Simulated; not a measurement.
Runs of the program on Y. It takes space group P6_3/mmc (No. 194, hexagonal). Conventional cell: a = 3.643 Å, b = 3.643 Å, c = 11.844 Å, α = 90.00°, β = 90.00°, γ = 120.00°. Y (site symmetry -6m2) is surrounded by 12 Y at 3.63 to 3.64 Å. Y (site symmetry -3m) is surrounded by 12 Y at 3.63 to 3.64 Å.

```csv
task,level,cutoff (eV),basis error allowed,pressure (GPa)
band structure,r2SCAN,118,0.002 eV/atom,-0.9
band structure,PBEsol,117,0.002 eV/atom,-3.5
band structure,PBE,118,0.002 eV/atom,-1.7
single point,PBEsol,127,0.001 eV/atom,-3.5
band structure,LDA,118,0.002 eV/atom,(a)
```

Alike in all rows: potentials or basis all-electron LAPW, scalar-relativistic; no spin polarisation; cell as given; k mesh 8 × 8 × 3; smearing fermi-dirac 0.05 eV.

Fill in the values left out.

(a) -5.2.

Not every run made on this cell is shown here.

Timing: 5 timed runs behind this (inputs of 4 atoms) took 7.7 to 15 s of wall time each (median 12 s), on 2 threads of AMD EPYC 7R13 (Zen 3) or Arm Neoverse V2. The hosts were shared, so the times are rough. The program was a development build.
